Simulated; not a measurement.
# LiPb and the effect of the functional

Symmetry: R-3m, No. 166, trigonal system. The conventional cell has a = 4.987 Å, b = 4.987 Å, c = 6.188 Å, α = 90.00°, β = 90.00°, γ = 120.00°. Pb (site symmetry -3m) is surrounded by 8 Li at 3.06 to 3.09 Å. Around Li (site symmetry -3m) lie 8 Pb at 3.06 to 3.09 Å.

Kept alike: task band structure; k mesh 8 × 8 × 8; occupations fermi-dirac, width 0.05 eV; no spin polarisation. Program: an electronic-structure code, all-electron LAPW, scalar-relativistic. The mesh is that of the run's cell of 2 atoms. No spin-orbit coupling.

| functional | pressure (GPa) |
| --- | --- |
| BLYP | 2.91 |
| LDA | -2.31 |
| PBEsol | -0.80 |

Pressure is positive in compression. For a metal such a mesh leaves the last digits unconverged.

The pressure runs from -2.31 (LDA) to 2.91 GPa (BLYP). A positive pressure means that the functional's own cell is larger than the one given, a negative one that it is smaller.

Wall time of the runs with 2 atoms in the input: LDA band structure, 12 s; BLYP band structure, 12 s; PBEsol band structure, 13 s. They ran on one thread of Arm Neoverse V1. Each time covers all that its run computed. The hosts were shared, so the times are rough. The program was a development build.
